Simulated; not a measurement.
Crystal: YHg.

```
Hg Y
1.0
     3.68000    0.00000    0.00000
     0.00000    3.68000    0.00000
     0.00000    0.00000    3.68000
Hg Y
1 1
Direct
  0.00000 0.00000 0.00000
  0.50000 0.50000 0.50000
```

* Program: an electronic-structure code
* Task: relaxation of cell and atoms
* Functional: LDA
* Potentials or basis: all-electron LAPW, scalar-relativistic
* Basis error allowed: 0.001 eV/atom
* k mesh: 5 × 5 × 5
* Occupations: fermi-dirac, width 0.05 eV
* Spin: no spin polarisation

At the start: volume 24.92 Å³/atom.

Question: Where does the relaxation end?

Answer: Over 5 steps the energy falls by 14.1 meV/atom and the volume is 23.70 Å³/atom (-4.9 %); space group Pm-3m (No. 221, to 0.05 Å).

Step by step:
```csv
step,energy change (eV),largest force (eV/Å),volume (Å³)
1,0.0000,0.0000,49.84
2,-0.0159,0.0000,45.90
3,-0.0281,0.0000,47.54
4,-0.0282,0.0000,47.40
5,-0.0282,0.0000,47.40
```

Final structure:
```
Hg Y
1.0
     3.61903    0.00000    0.00000
     0.00000    3.61903    0.00000
     0.00000    0.00000    3.61903
Hg Y
1 1
Direct
  0.00000 0.00000 0.00000
  0.50000 0.50000 0.50000
```

Caveat: the k mesh is thin for a metal, which can move the energy by tens of meV per atom.

Time and hardware: the LDA cell relaxation behind this (2 atoms in its input) needed 12 s on one thread of Arm Neoverse V2, with a peak memory of 0.26 GiB. Command: `dft run input.yaml --threads 1 --pin off --max-ram 3072MiB --backend cpu --events-out ev --progress --plain --runs-dir out`. The host was shared, and the program was a development build.
